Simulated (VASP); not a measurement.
# HfS2 (P-3m1) in VASP: a series of runs

One crystal, HfS2, is run at these levels: PBE+rVV10, PBE+TS, PBEsol+D3, PBEsol+D3(BJ), PBE; tasks: relaxation of cell and atoms, single point.

Program: VASP 6.6.1. These are calculated values, not measurements. Logs are shortened: lines on timing, memory, paths and dates and some standing lists are left out, and cuts for length are marked.

## (1) The crystal as given

The structure is trigonal, space group P-3m1 (No. 164). Conventional cell: a = 3.640 Å, b = 3.640 Å, c = 6.056 Å, α = 90.00°, β = 90.00°, γ = 120.00°. Hf (site symmetry -3m) has 6 S at 2.54 Å as nearest neighbours. S (site symmetry 3m) is surrounded by 3 Hf at 2.54 Å.

The cell is a database's computed one.

## (2) Relaxation of cell and atoms, PBE+rVV10

File INCAR:

```
SYSTEM = HfS2
ALGO = Normal ; BPARAM = 10.0
CPARAM = 0.0093 ; EDIFF = 1E-6
EDIFFG = -0.01 ; ENCUT = 600
GGA = PE ; IBRION = 2
ISIF = 3 ; ISMEAR = -1
IVDW_NL = 2 ; LASPH = .True.
LCHARG = .False. ; LREAL = .False.
LUSE_VDW = .True. ; LWAVE = .False.
NELM = 60 ; NSW = 60
PREC = Accurate ; SIGMA = 0.05
```

File KPOINTS:

```
k-points
0
Gamma
  8 8 5
  0 0 0
```

File POSCAR:

```
HfS2
1.0
    3.6396641800      0.0000000000      0.0000000000
   -1.8198320900      3.1520416411      0.0000000000
    0.0000000000      0.0000000000      6.0555624700
Hf S
1 2
Direct
    0.0000000000      0.0000000000      0.0000000000
    0.3333333333      0.6666666667      0.2360479500
    0.6666666667      0.3333333333      0.7639520500
```

Potentials or basis: VASP PAW PBE potentials, release 64 (Hf_pv, S).

Run with:

```console
$ cat potpaw_PBE.64/Hf_pv/POTCAR potpaw_PBE.64/S/POTCAR > POTCAR
$ mpirun -np 1 vasp_std > vasp.out
```

OUTCAR:

```text
SYSTEM = HfS2
   BPARAM = 10.0
   EDIFF = 1E-6
   EDIFFG = -0.01
   ENCUT = 600
   GGA = PE
   IBRION = 2
   ISIF = 3
   ISMEAR = -1
   IVDW_NL = 2
   LASPH = .True.
   LREAL = .False.
   NELM = 60
   NSW = 60
   PREC = Accurate

 ion  position               nearest neighbor table
   1  0.000  0.000  0.000-   2 2.54   3 2.54   2 2.54   3 2.54   3 2.54   2 2.54
   2  0.333  0.667  0.236-   1 2.54   1 2.54   1 2.54
   3  0.667  0.333  0.764-   1 2.54   1 2.54   1 2.54

  LATTYP: Found a hexagonal cell.
 ALAT       =     3.6396641800
 C/A-ratio  =     1.6637695596

  Lattice vectors:

 A1 = (   3.6396641800,   0.0000000000,   0.0000000000)
 A2 = (  -1.8198320900,   3.1520416411,   0.0000000000)
 A3 = (   0.0000000000,   0.0000000000,   6.0555624700)

Analysis of symmetry for initial positions (statically):
=====================================================================
 Subroutine PRICEL returns:
 Original cell was already a primitive cell.

 Routine SETGRP: Setting up the symmetry group for a
 hexagonal supercell.

 Subroutine GETGRP returns: Found 12 space group operations
 (whereof 12 operations were pure point group operations)
 out of a pool of 24 trial point group operations.

The static configuration has the point symmetry D_3d.

Analysis of symmetry for dynamics (positions and initial velocities):
=====================================================================
 Subroutine PRICEL returns:
 Original cell was already a primitive cell.

 Routine SETGRP: Setting up the symmetry group for a
 hexagonal supercell.

 Subroutine GETGRP returns: Found 12 space group operations
 (whereof 12 operations were pure point group operations)
 out of a pool of 24 trial point group operations.

The dynamic configuration has the point symmetry D_3d.

 Subroutine INISYM returns: Found 12 space group operations
 (whereof 12 operations are pure point group operations),
 and found     1 'primitive' translations

----------------------------------------------------------------------------------------

                                     Primitive cell

  volume of cell :      69.4717

  direct lattice vectors                    reciprocal lattice vectors
     3.639664180  0.000000000  0.000000000     0.274750623  0.158627346  0.000000000
    -1.819832090  3.152041641  0.000000000     0.000000000  0.317254692  0.000000000
     0.000000000  0.000000000  6.055562470     0.000000000  0.000000000  0.165137426

  length of vectors
     3.639664180  3.639664180  6.055562470     0.317254692  0.317254692  0.165137426

  position of ions in fractional coordinates (direct lattice)
     0.000000000  0.000000000  0.000000000
     0.333333333  0.666666667  0.236047950
     0.666666667  0.333333333  0.763952050

  ion indices of the primitive-cell ions
   primitive index   ion index
                 1           1
                 2           2
                 3           3

----------------------------------------------------------------------------------------

 KPOINTS: k-points

Automatic generation of k-mesh.
 Grid dimensions read from file:
 generate k-points for:    8    8    5

 Generating k-lattice:

  Cartesian coordinates                     Fractional coordinates (reciprocal lattice)
     0.034343828  0.019828418  0.000000000     0.125000000  0.000000000  0.000000000
     0.000000000  0.039656836  0.000000000     0.000000000  0.125000000  0.000000000
     0.000000000  0.000000000  0.033027485     0.000000000  0.000000000  0.200000000

  Length of vectors
     0.039656836  0.039656836  0.033027485

  Shift w.r.t. Gamma in fractional coordinates (k-lattice)
     0.000000000  0.000000000  0.000000000

 Subroutine IBZKPT returns following result:
 ===========================================

 Found     40 irreducible k-points:

 Following reciprocal coordinates:
            Coordinates               Weight
  0.000000  0.000000  0.000000      1.000000
  0.125000 -0.000000  0.000000      6.000000
  0.250000 -0.000000  0.000000      6.000000
  0.375000 -0.000000  0.000000      6.000000
  0.500000 -0.000000  0.000000      3.000000
  0.125000  0.125000  0.000000      6.000000
[... 16 lines left out ...]
 -0.125000  0.500000  0.200000     12.000000
  0.250000  0.250000  0.200000     12.000000
 [... further k-points ...]
   k-points           NKPTS =     40   k-points in BZ     NKDIM =     40   number of bands    NBANDS=     15
   number of dos      NEDOS =    301   number of ions     NIONS =      3
   total plane-waves  NPLWV =  43200
   dimension x,y,z NGX =    30 NGY =   30 NGZ =   48
   dimension x,y,z NGXF=    60 NGYF=   60 NGZF=   96
   ions per type =               1   2
   NGX,Y,Z   is equivalent  to a cutoff of  13.70, 13.70, 13.18 a.u.
   NGXF,Y,Z  is equivalent  to a cutoff of  27.41, 27.41, 26.36 a.u.
 SYSTEM =  HfS2
   PREC   = accura    normal or accurate (medium, high low for compatibility)
   ISTART =      0    job   : 0-new  1-cont  2-samecut
   ICHARG =      2    charge: 1-file 2-atom 10-const
   ISPIN  =      1    spin polarized calculation?
   LNONCOLLINEAR =      F non collinear calculations
   LSORBIT =      F    spin-orbit coupling
   LASPH  =      T    aspherical Exc in radial PAW
   ENCUT  =  600.0 eV  44.10 Ry    6.64 a.u.   7.27  7.27 12.09*2*pi/ulx,y,z
   NELM   =     60;   NELMIN=  2; NELMDL= -5     # of ELM steps
   EDIFF  = 0.1E-05   stopping-criterion for ELM
   LREAL  =      F    real-space projection
   EDIFFG = -.1E-01   stopping-criterion for IOM
   NSW    =     60    number of steps for IOM
   IBRION =      2    ionic relax: 0-MD 1-quasi-New 2-CG
   NFREE  =      1    steps in history (QN), initial steepest desc. (CG)
   ISIF   =      3    stress and relaxation
   ISYM   =      2    0-nonsym 1-usesym 2-fastsym
   POTIM  = 0.5000    time-step for ionic-motion
   TEBEG  =    0.0;   TEEND  =   0.0 temperature during run
   PSTRESS=    0.0 pullay stress
   NELECT =      22.0000    total number of electrons
   NUPDOWN=      -1.0000    fix difference up-down
   EMIN   =  10.00;   EMAX   =-10.00  energy-range for DOS
   EFERMI =   0.00;   METHOD = LEGACY
   ISMEAR =    -1;   SIGMA  =   0.05  broadening in eV -4-tet -1-fermi 0-gaus
   EFERMI_NEDOS =   21; number of points for ismear=-14 and -15
   IALGO  =     38    algorithm
   IMIX   =      4    mixing-type and parameters
     AMIX     =   0.40;   BMIX     =  1.00
     AMIX_MAG =   1.60;   BMIX_MAG =  1.00
  volume/ion in A,a.u.               =      23.16       156.27
  Fermi-wavevector in a.u.,A,eV,Ry     =   1.115869  2.108686 16.941474  1.245163
  Thomas-Fermi vector in A             =   2.252478
   LORBIT       =      0    0 simple, 1 ext, 2 COOP (PROOUT), +10 PAW based schemes
   GGA     = PE    functional components
   LHFCALC =     F    Hartree Fock is set to
   AEXX    =    0.0000 exact exchange contribution
   IVDW_NL    =     2    kernel type
   BPARAM     =10.0000
   IVDW    =     0    specifies the selected vdW correction
   LEPSILON=     F    determine dielectric tensor
   LRPA    =     F    only Hartree local field effects (RPA)
 conjugate gradient relaxation of ions
 non-spin polarized calculation
  energy-cutoff  :      600.00
  volume of cell :       69.47
 maximum number of plane-waves:      2346
 NGX is ok and might be reduce to    30
   NGX = 15   NGY = 15   NGZ = 25

--------------------------------------- Ionic step        1  -------------------------------------------

 number of electron      22.0000001 magnetization

 Free energy of the ion-electron system (eV)
  ---------------------------------------------------
  ext. energy  EPLUGINS =         0.00000000
  ---------------------------------------------------
  free energy    TOTEN  =       -22.29223079 eV

  energy without entropy =      -22.29223031  energy(sigma->0) =      -22.29223055

------------------------ aborting loop because EDIFF is reached ----------------------------------------

  FORCE on cell =-STRESS in cart. coord.  units (eV):
  Direction    XX          YY          ZZ          XY          YZ          ZX
  --------------------------------------------------------------------------------------
  -------------------------------------------------------------------------------------
  Total        0.0222296      0.0222296      0.4129617      0.0000000     -0.0000000      0.0000000
  in kB        0.5126661      0.5126661      9.5238502      0.0000000     -0.0000000      0.0000000
  external PRESSURE =       3.5163942 kB  Pullay stress =       0.0000000 kB
[... 92 lines left out ...]
  FREE ENERGIE OF THE ION-ELECTRON SYSTEM (eV)
  ---------------------------------------------------
  free  energy   TOTEN  =       -22.2947689090 eV

  energy  without entropy=      -22.2947683226  energy(sigma->0) =      -22.29476862

[... ionic steps 4 to 16 ...]

--------------------------------------- Ionic step       17  -------------------------------------------

 number of electron      22.0000001 magnetization

------------------------ aborting loop because EDIFF is reached ----------------------------------------
[... 69 lines left out ...]
--------------------------------------- Ionic step       19  -------------------------------------------

 number of electron      22.0000001 magnetization

 Free energy of the ion-electron system (eV)
  ---------------------------------------------------
  ext. energy  EPLUGINS =         0.00000000
  ---------------------------------------------------
  free energy    TOTEN  =       -22.29851178 eV

  energy without entropy =      -22.29851056  energy(sigma->0) =      -22.29851117

 E-fermi :   3.6387     XC(G=0):  -9.6441

 val. band max:        3.0883379531   @ k =   0.1250  -0.0000   0.0000
 cond. band min:       4.1859056484   @ k =   0.5000  -0.0000   0.4000
 fundamental gap:      1.0975676953
 Fermi energy:         3.6386539960

 k-point     1 :       0.0000    0.0000    0.0000
  band No.  band energies     occupation
      1     -27.5966      2.00000
      2     -27.4853      2.00000
      3     -27.4853      2.00000
      4      -9.9414      2.00000
      5      -8.2729      2.00000
      6      -1.6135      2.00000
      7       0.4047      2.00000
      8       0.4047      2.00000
      9       3.0633      1.99998
     10       3.0633      1.99998
     11       3.0639      1.99998
     12       5.1135      0.00000
     13       5.1135      0.00000
     14       5.6832      0.00000
[... 401 lines left out ...]
      2     -27.5689      2.00000
      3     -27.5573      2.00000
      4      -8.5261      2.00000
      5      -8.4135      2.00000
      6      -0.9847      2.00000
      7      -0.4350      2.00000
      8       0.2808      2.00000
      9       0.7505      2.00000
     10       0.9873      2.00000
     11       1.7905      2.00000
     12       5.6158      0.00000
     13       6.2076      0.00000
     14       7.1760      0.00000
     15       8.3785      0.00000

 [... further k-points ...]

------------------------ aborting loop because EDIFF is reached ----------------------------------------

  FORCE on cell =-STRESS in cart. coord.  units (eV):
  Direction    XX          YY          ZZ          XY          YZ          ZX
  --------------------------------------------------------------------------------------
  -------------------------------------------------------------------------------------
  Total        0.0077609      0.0077609      0.0090736      0.0000000      0.0000000     -0.0000000
  in kB        0.1829119      0.1829119      0.2138481      0.0000000      0.0000000     -0.0000000
  external PRESSURE =       0.1932239 kB  Pullay stress =       0.0000000 kB
[... 18 lines left out ...]
  FREE ENERGIE OF THE ION-ELECTRON SYSTEM (eV)
  ---------------------------------------------------
  free  energy   TOTEN  =       -22.2985117783 eV

  energy  without entropy=      -22.2985105649  energy(sigma->0) =      -22.29851117

 reached required accuracy - stopping structural energy minimisation
```

Wall time 11 min (1 thread of Intel Xeon 6975P-C (Granite Rapids), shared host); peak memory 0.38 GiB.

Results:

```yaml
Free_energy: -22.2985 eV
Relaxed_volume: 22.66 Å³/atom
Relaxed_cell: a = 3.624 Å, b = 3.624 Å, c = 5.977 Å, α = 90.00°, β = 90.00°, γ = 120.00°
Space_group_after_relaxing_to_0.05_Å: P-3m1 (No. 164)
Energy_gained_by_relaxing: 2.1 meV/atom
Ionic_steps: 19
Pressure_after_relaxing: 0.0 GPa
Largest_force_after_relaxing: 0.009 eV/Å
Band_gap_on_the_k_mesh: 1.10 eV, indirect (least direct gap 1.88 eV)
```

Forces on the atoms (eV/Å):
```
Hf   0.000  0.000  0.000
S    0.000  0.000  0.009
S    0.000  0.000 -0.009
```

Step by step:
```tsv
step	energy change (eV)	largest force (eV/Å)	pressure (GPa)	volume (Å³)
1	0.0000	0.2116	0.35	69.47
2	-0.0021	0.0285	-0.84	69.98
3	-0.0025	0.0389	-0.52	69.84
4	-0.0041	0.0299	-0.10	69.33
5	-0.0041	0.0286	-0.06	69.27
6	-0.0044	0.0360	0.00	69.16
7	-0.0051	0.0587	0.14	68.81
8	-0.0054	0.1028	0.45	68.12
9	-0.0054	0.1001	0.43	68.10
10	-0.0056	0.0908	0.37	68.06
11	-0.0058	0.0733	0.26	67.98
12	-0.0060	0.0380	0.05	67.81
13	-0.0060	0.0462	0.10	67.85
14	-0.0060	0.0400	0.08	67.87
15	-0.0062	0.0227	0.00	67.95
16	-0.0062	0.0128	-0.16	68.11
17	-0.0062	0.0005	-0.10	68.05
18	-0.0063	0.0038	-0.05	68.02
19	-0.0063	0.0088	0.02	67.98
```

Final structure:
```
Hf S
1.0
     3.62382    0.00000    0.00000
    -1.81191    3.13832    0.00000
     0.00000    0.00000    5.97749
Hf S
1 2
Direct
  0.00000 0.00000 0.00000
  0.33333 0.66667 0.24290
  0.66667 0.33333 0.75710
```

Levels at points of the mesh, in eV from the valence-band top:
| k point | band 7 | band 8 | band 9 | band 10 | band 11 | band 12 | band 13 | band 14 | band 15 |
| --- | --- | --- | --- | --- | --- | --- | --- | --- | --- |
| (0.00, 0.00, 0.00) | -2.68 | -2.68 | -0.02 | -0.02 | -0.02 | 2.03 | 2.03 | 2.59 | 5.44 |
| (0.50, 0.00, 0.00) | -2.85 | -2.47 | -2.41 | -1.89 | -1.24 | 1.23 | 4.10 | 4.16 | 6.23 |

Caveat: spin-orbit coupling is left out, which moves the levels of the heavy elements; an odd mesh through Γ misses points on the zone boundary, where band edges often lie.

## (3) Relaxation of cell and atoms, PBE+TS

File INCAR:

```
PREC = Accurate
ENCUT = 600
EDIFF = 1E-6
ISMEAR = -1
SIGMA = 0.05
LREAL = False
LASPH = True
NELM = 80
ALGO = Fast
ISIF = 3
LWAVE = False
LCHARG = False
GGA = PE
IVDW = 2
IBRION = 2
NSW = 60
EDIFFG = -0.005
```

File KPOINTS:

```
regular mesh
0
Gamma
  8 8 5
```

POSCAR is that of step 2.

Potentials or basis: VASP PAW PBE potentials, release 64 (Hf_pv, S).

Run with:

```console
$ cat potpaw_PBE.64/Hf_pv/POTCAR potpaw_PBE.64/S/POTCAR > POTCAR
$ mpirun -np 1 vasp_std > vasp.out
```

Run time: 3.7 min. Hardware: 1 thread of Intel Xeon 6975P-C (Granite Rapids), shared host; peak memory 0.24 GiB.

The run converged. Its results:

- Free energy: -23.7369 eV
- Relaxed volume: 21.69 Å³/atom
- Relaxed cell: a = 3.627 Å, b = 3.627 Å, c = 5.713 Å, α = 90.00°, β = 90.00°, γ = 120.00°
- Space group after relaxing (to 0.05 Å): P-3m1 (No. 164)
- Energy gained by relaxing: 7.7 meV/atom
- Ionic steps: 18
- Pressure after relaxing: 0.0 GPa
- Largest force after relaxing: 0.004 eV/Å
- Band gap on the k mesh: 0.90 eV, indirect (least direct gap 1.79 eV)
- Hirshfeld charges: Hf +0.46; S -0.23 e
- Dispersion energy per atom: -0.292 eV

Forces in eV/Å, atoms in the order of the input:
```
Hf   0.000  0.000  0.000
S    0.000  0.000 -0.004
S    0.000  0.000  0.004
```

Step by step:
| step | energy change (eV) | largest force (eV/Å) | pressure (GPa) | volume (Å³) |
| --- | --- | --- | --- | --- |
| 1 | 0.0000 | 0.1800 | -0.05 | 69.47 |
| 2 | -0.0029 | 0.0886 | -0.45 | 69.40 |
| 3 | -0.0036 | 0.0537 | -0.61 | 69.37 |
| 4 | -0.0045 | 0.0176 | -0.91 | 69.32 |
| 5 | -0.0057 | 0.0142 | -0.82 | 69.12 |
| 6 | -0.0087 | 0.0035 | -0.53 | 68.52 |
| 7 | -0.0124 | 0.0208 | 0.11 | 67.33 |
| 8 | -0.0130 | 0.0336 | 0.42 | 66.76 |
| 9 | -0.0156 | 0.0122 | 0.30 | 66.43 |
| 10 | -0.0211 | 0.0468 | 0.03 | 65.44 |
| 11 | -0.0173 | 0.1799 | -0.29 | 63.43 |
| 12 | -0.0222 | 0.0542 | 0.03 | 65.02 |
| 13 | -0.0224 | 0.0640 | -0.02 | 64.88 |
| 14 | -0.0228 | 0.0097 | 0.15 | 64.90 |
| 15 | -0.0228 | 0.0177 | 0.24 | 64.91 |
| 16 | -0.0229 | 0.0154 | -0.15 | 65.20 |
| 17 | -0.0230 | 0.0072 | -0.06 | 65.12 |
| 18 | -0.0230 | 0.0037 | 0.00 | 65.08 |

Final structure:
```xyz
3
Lattice="3.6268 0.0000 0.0000 -1.8134 3.1409 0.0000 0.0000 0.0000 5.7133" Properties=species:S:1:pos:R:3 pbc="T T T"
Hf    0.0000    0.0000    0.0000
S     0.0000    2.0939    1.4420
S     1.8134    1.0470    4.2713
```

Levels at points of the mesh, in eV from the valence-band top:
| k point | band 7 | band 8 | band 9 | band 10 | band 11 | band 12 | band 13 | band 14 | band 15 |
| --- | --- | --- | --- | --- | --- | --- | --- | --- | --- |
| (0.00, 0.00, 0.00) | -2.99 | -2.99 | -0.27 | -0.27 | 0.00 | 1.79 | 1.79 | 2.42 | 5.13 |
| (0.50, 0.00, 0.00) | -2.98 | -2.74 | -2.64 | -2.28 | -1.59 | 0.99 | 3.86 | 3.89 | 6.12 |

Caveat: spin-orbit coupling is left out, which moves the levels of the heavy elements; an odd mesh through Γ misses points on the zone boundary, where band edges often lie.

(Continued in part 2 of 2.)
